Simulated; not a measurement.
A run of the program is set up as follows.

The input input.yaml:

```yaml
crystal:
  lattice:
    - [3.99, 0.0, 0.0]
    - [0.0, 3.99, 0.0]
    - [0.0, 0.0, 5.01]
  atoms:
    - { symbol: Pb, position: [0.5, 0.0, 0.76] }
    - { symbol: Pb, position: [0.0, 0.5, 0.24] }
    - { symbol: O, position: [0.5, 0.5, 0.0] }
    - { symbol: O, position: [0.0, 0.0, 0.0] }
hamiltonian:
  xc: r2scan
  pseudopotentials: { kind: paw }
kpoints:
  mp_grid: { grid: [7, 7, 6] }
scf:
  occupations: { method: fermi_dirac, width: 0.05 }
output:
  forces: true
  stress: true
  eigenvalues: true
  write_density: true
  write_potential: true
  elf: true
  volumetric_format: npy
relax:
  f_tol: 0.01
  max_steps: 40
  cell: { stress_tol: 0.05, p_target: 30.0 }
```

Potentials or basis: built-in PAW.

Launch:

```bash
$ dft run input.yaml --threads 2 --pin off --max-ram 5632MiB --backend cpu --events-out ev --progress --plain --runs-dir out
```

What does it give for the band gap on the k mesh?

1.07 eV, indirect (least direct gap 1.74 eV).

Estimate the space group after relaxing (to 0.05 Å).

P4/nmm (No. 129).

Final structure:
```
CELL_PARAMETERS angstrom
3.92358 0.00000 0.00000
0.00000 3.92358 0.00000
0.00000 0.00000 3.64464
ATOMIC_POSITIONS crystal
Pb 0.50000 0.00000 0.69379
Pb 0.00000 0.50000 0.30621
O 0.50000 0.50000 0.00000
O 0.00000 0.00000 0.00000
```

Caveat: odd divisions of the mesh miss points on the zone boundary, where band edges often lie, so the gap on the mesh can be too wide; the plane-wave basis is chosen anew once the cell has moved, so the energies of steps on either side of that aren't comparable; spin-orbit coupling is left out, which as a rule narrows the gap of such compounds by several tenths of an eV; the PAW data sets come from PBE, with cores solved anew for the run's functional, which leaves a small shift of forces and pressure. r2SCAN opens gaps a little over a GGA but as a rule still falls short of measured ones.

Timing: the r2SCAN cell relaxation behind this (4 atoms in its input) needed 2.1 min of wall time on 2 threads of Arm Neoverse N1, with a peak memory of 0.57 GiB. The host was shared, and the program was a development build.
